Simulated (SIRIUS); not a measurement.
ZrSeS under changes of volume

One of the cells (25.817 Å³/atom); the others are scaled copies at fixed shape and fractional positions:

```
Zr Se S
1.0
     3.77486    0.00000    0.00000
    -1.88743    3.26912    0.00000
     0.00000    0.00000    6.27611
Zr Se S
1 1 1
Direct
  0.00000 0.00000 0.01251
  0.66667 0.33333 0.75338
  0.33333 0.66667 0.23411
```

The cell comes from a database or a generator and needn't be the stable form of this composition.

* Program: SIRIUS 7.12.0
* Functional: PBEsol
* Potentials or basis: all-electron FP-LAPW
* Cutoff: 180 eV
* Basis: apw+lo standard
* k mesh: 8 × 8 × 5
* Occupations: fermi-dirac, width 0.05 eV
* Spin: no spin polarisation

```csv
volume (Å³/atom),energy over the lowest point (meV/atom),gap on the mesh (eV)
23.792,6.17,0.56
24.298,0.12,0.59
24.804,0.00,0.62
25.817,15.28,0.67
26.323,?,?
26.829,47.86,0.71
```

Problem. What does the run at 26.323 Å³/atom give?

Solution. Energy over the lowest point 29.64 meV/atom; gap on the mesh 0.69 eV.

Worked out: A Birch-Murnaghan fit of order 3 (a polynomial in V^(-2/3)) to the other rows has its minimum at 24.56 Å³/atom with B0 = V·E''(V) = 86 GPa and B' = 4.2 at fixed shape and positions, which overstates the stiffness. It gives 29.63 meV/atom at 26.323 Å³/atom, against the run's 29.64. A straight line through the other rows of the gap, of slope 1.25 eV per unit of ln V, gives 0.69 eV, against the run's 0.69.

Energies are extrapolated to zero smearing.

Caveats: an odd mesh through Γ misses points on the zone boundary, where band edges often lie; this functional lacks dispersion, which binds the layers, so the pressure and a relaxed spacing across them are unreliable. Spin-orbit coupling on Se, Zr is left out.

Timing: 6 timed runs behind this (PBEsol equation of state; inputs of 3 atoms) took 2.9 to 3.7 min of wall time each (median 3.2 min), on one thread of Arm Neoverse V1. The hosts were shared, so the times are rough.
